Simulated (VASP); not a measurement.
# Solver at the extra k points: 15 tests in VASP, bands with their orbital characters

In 15 series on 9 materials only this choice changed; each option is compared with the first row's run of the same material. Wanted: smallest gap over path and mesh within 0.01 eV; orbital make-up of the valence top within 0.02; orbital make-up of the conduction bottom within 0.02.

| Solver at the extra k points | Runs | Within half of the tolerance | Further off | No result | Median time against the first row |
|---|---|---|---|---|---|
| default | 15 | 15 | 0 | 0 | 1 |
| KPOINTS_OPT_MODE 2 | 15 | 15 | 0 | 0 | 2.53 |
| KPOINTS_OPT_NKBATCH 4 | 15 | 15 | 0 | 0 | 0.96 |
| KPOINTS_OPT_NKBATCH 48 | 6 | 6 | 0 | 0 | 0.93 |

Times are compared on one kind of processor with the same number of cores, for runs of at least five seconds.

Among the options that agree in at least nine runs of ten, no other saves much time. All of them give the same answer within the tolerance, so only the time decides.

Materials: BAs, BeTe, C, CdSe, GaAs, GaN, GaP, GaSb, SiC.

Run times: 15 timed runs behind this (inputs of 2 to 4 atoms) needed 49 s to 20 min of wall time each (median 6.5 min), on 2 to 4 MPI ranks of various AMD EPYC and Intel Xeon processors. Launch command of the longest: `mpirun -np 2 vasp_ncl > vasp.out`. The hosts were shared with other jobs.
